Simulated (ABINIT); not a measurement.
The system is LaS.

```xyz
2
Lattice="0.0000 2.9270 2.9270 2.9270 0.0000 2.9270 2.9270 2.9270 0.0000" Properties=species:S:1:pos:R:3 pbc="T T T"
La    0.0000    0.0000    0.0000
S     2.9270    2.9270    2.9270
```

Base run:

| Property | Result |
| --- | --- |
| Program | ABINIT 10.8.3 (patched build) |
| Functional | BLYP |
| Potentials or basis | JTH PAW PBE v2.0 |
| Cutoff | 544 eV |
| k mesh | 8 × 8 × 8 |
| Occupations | fermi-dirac, width 0.05 eV |
| Spin | no spin polarisation |

Its results: band gap on the k mesh none (metal or under the smearing width); pressure 6.0 GPa.

Question: The run is repeated on the same cell with these changes: functional from BLYP to WC. What comes out?

Answer: Band gap on the k mesh none (metal or under the smearing width); pressure -1.6 GPa.

WC binds more tightly than BLYP, so the same cell stands under less pressure.

Caveats: the PAW data sets were made with another functional, which shifts forces and pressure a little; spin-orbit coupling is left out, which moves the levels of the heavy elements.

Wall time of the runs with 2 atoms in the input: WC band structure, 56 s; BLYP band structure, 64 s. They ran on one thread of Arm Neoverse V2. Launch command: `abinit run.abi > log 2>&1`. The times give a sense of scale, and aren't a controlled comparison. The hosts were shared with other jobs, which can slow a run.
